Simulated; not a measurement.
# Strain response of VRe

The calculation used DFT PBE, scalar-relativistic, plane waves, PAW. Settings: 420 eV cutoff, 14×10×10 k-mesh, Gaussian smearing of 0.10 eV, no spin polarisation.

The relaxed crystal:

```xyz
4
Lattice="3.0411 0.0000 0.0000 0.0000 4.3793 0.0000 0.0000 0.0000 4.2474" Properties=species:S:1:pos:R:3 pbc="T T T"
V     1.5206    0.0000    2.1237
V     0.0000    2.1896    2.1237
Re    0.0000    0.0000    0.0000
Re    1.5206    2.1896    0.0000
```

Deformation: biaxial strain in the a-b plane, with the length and tilt of c and the atoms relaxed, all within the symmetry that the strain leaves. Energies are extrapolated to zero smearing. Stress is positive in compression, on the Cartesian axes of the cell above. On this cell's mesh the reference holds a stress of up to 0.29 GPa.

Spin–orbit coupling is left out, which can shift energies with elements as heavy as these.

Strains computed: -2.0, +2.0 %.

(1) At which strain does the energy stand 19.4 meV/atom over the relaxed crystal with σxx = 12.33, σyy = 10.92, σzz = 0.00 GPa?

## Answers

(1) -2.0 %.

Wall times with 4 atoms in the input, where recorded: PBE single point, 33 s; PBE cell relaxation (2 runs), 2.9 min each. They ran on one thread (processor not recorded). Each time covers all that its run computed. The program was a development build.
